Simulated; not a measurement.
## BiCl3 with a Bi vacancy: field gradients at two levels of theory

Cell: a supercell of BiCl3 (space group Pnma) built from a computed structure from the Materials Project (it need not be an observed phase), with the ions relaxed around the defect (PBE).

Space group Cm (No. 8); a = 12.7971, b = 17.7410, c = 10.0188 Å, β = 129.69°.

| site | Wyckoff | site symmetry | x | y | z |
| --- | --- | --- | --- | --- | --- |
| Bi1 | 2a | m | 0.8411 | 0.0000 | 0.4304 |
| Bi2 | 4b | 1 | 0.9109 | 0.2723 | 0.5766 |
| Bi4 | 2a | m | 0.8490 | 0.0000 | 0.9482 |
| Bi5 | 2a | m | 0.8099 | 0.5000 | 0.8684 |
| Bi6 | 4b | 1 | 0.9247 | 0.7380 | 0.0878 |
| Cl8 | 4b | 1 | 0.0223 | 0.5984 | 0.6524 |
| Cl9 | 4b | 1 | 0.5365 | 0.5919 | 0.6758 |
| Cl10 | 4b | 1 | 0.7004 | 0.3379 | 0.3163 |
| Cl11 | 4b | 1 | 0.7213 | 0.8484 | 0.3371 |
| Cl12 | 4b | 1 | 0.8845 | 0.5967 | 0.1512 |
| Cl13 | 4b | 1 | 0.8891 | 0.0927 | 0.1818 |
| Cl14 | 4b | 1 | 0.8563 | 0.3412 | 0.8142 |
| Cl15 | 4b | 1 | 0.8714 | 0.8435 | 0.8504 |
| Cl16 | 4b | 1 | 0.6760 | 0.7502 | 0.9577 |
| Cl18 | 2a | m | 0.5882 | 0.5000 | 0.0726 |
| Cl19 | 2a | m | 0.0679 | 0.5000 | 0.0255 |
| Cl20 | 4b | 1 | 0.5282 | 0.7473 | 0.4455 |
| Cl22 | 2a | m | 0.7273 | 0.5000 | 0.5610 |
| Cl23 | 2a | m | 0.2250 | 0.5000 | 0.5619 |

One atom of each set is listed; the run and its k-mesh use a cell of 31 atoms with edges of 10.94, 10.02, 11.75 Å.

First run. Level of theory: DFT, PBE, plane waves and PAW, scalar-relativistic, 420 eV cutoff, Γ-centred 2×2×2 k-points, Fermi–Dirac smearing 0.01 eV, cell charge -3.

```
site  V_zz (10²¹ V/m²)     η
 Bi1            -13.61  0.22
 Bi2             -25.6  0.81
 Bi4             -32.2  0.53
 Bi5              40.8  0.85
 Bi6             17.09  0.39
 Cl8             19.11  0.03
 Cl9             12.67  0.71
Cl10             17.24  0.19
Cl11            -10.09  0.52
Cl13             12.93  0.72
Cl14            -11.96  0.70
Cl15            -10.37  0.97
Cl20             16.88  0.57
Cl22             16.00  0.03
```

Second run. The same atoms and settings, except that the functional is r2SCAN and the cutoff is 500 eV.

Problem. What does the second run give?

Solution. 

```
site    V_zz     η  change of V_zz
 Bi1  -16.03  0.28           -2.42
 Bi2   -28.2  0.75           -2.54
 Bi4   -35.9  0.52           -3.71
 Bi5    43.1  0.81           +2.33
 Bi6   17.95  0.47           +0.86
 Cl8   18.70  0.03           -0.41
 Cl9   12.45  0.65           -0.22
Cl10   17.02  0.16           -0.22
Cl11   -9.40  0.53           +0.69
Cl13   12.67  0.66           -0.26
Cl14  -11.29  0.76           +0.67
Cl15    9.81  0.99               –
Cl20   16.39  0.58           -0.49
Cl22   15.69  0.04           -0.31
```

The largest change of V_zz along a kept axis is on Bi4, from -32.2 to -35.9. In per cent, |V_zz| changes by +5 to +18 on Bi, -7 to -1 on Cl (all sites that start above 0.5, bar those whose gradient vanishes or changes sign or whose main axis turns by over 40°). On Cl15 the largest principal value lies along another axis in the second run, so the two V_zz can't be compared directly. The table leaves out 5 of the 19 sites, with |V_zz| up to 21.82; their tensors move by 0.50 at most along any direction. The statements above cover all sites.

The defect repeats with the cell of 31 atoms, so it feels its images: sites between two images don't show the values beside a lone defect, and zeros or small values of η there can come from the images' arrangement. Bi and Cl carry a gradient in the pure host already, so the values there aren't the defect's effect alone. A uniform background compensates the cell's charge. Spin–orbit coupling is left out, which by the program's warning shifts gradients at and beside heavy atoms such as Bi by some per cent, and by up to a factor of two.

Of two timed runs behind this (inputs of 31 atoms), the shorter needed 5.2 min of wall time and the longer 8.2 min, on one thread of Arm Neoverse V1. Launch command: `dft run input.yaml --threads 1 --pin off --max-ram 3072MiB --backend cpu --events-out ev --progress --plain --runs-dir out`. The machines were shared, and the program was a development build.
